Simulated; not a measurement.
## Defects on H sites of LiH

Host: LiH (rock salt type, Fm-3m), a cell from the COD. Each run holds one defect in a supercell and relaxes the ions at the host's lattice; DFT with the program (plane waves and PAW, scalar-relativistic, PBE). Charged cells have a uniform background.

(1) Rank the defects by the mean distance from the defect's site or atom to its neighbours, shortest first (in the host it is 2.04 Å).
A. Br for H, cell charge 0
B. vacancy, cell charge 0
C. Te for H, cell charge -1
D. O for H, cell charge -1
E. F for H, cell charge 0

Results:

(1) D (1.89 Å), E (2.03 Å), B (2.10 Å), A (2.31 Å), C (2.39 Å).

The neighbours move outwards for vacancy, Br for H and Te for H (-1). They move inwards for O for H (-1). The widest shell is that of Te for H (-1) (+17.5 %), the tightest that of O for H (-1) (-7.3 %).

The perfect cells hold 54 atoms, so the defects feel their images. The atoms started on their sites, so minima off the site may be missed. Runs in which the defect rebuilt its surroundings (a neighbour moved by more than 0.75 Å, or the shell split) are left out, so the table shows the tamer cases.

Timing: 5 timed runs behind this (inputs of 53 to 54 atoms) needed 25 s to 1.7 min of wall time each (median 76 s), on one thread of various Arm Neoverse and Intel Xeon processors. The machines were shared, and the program was a development build.
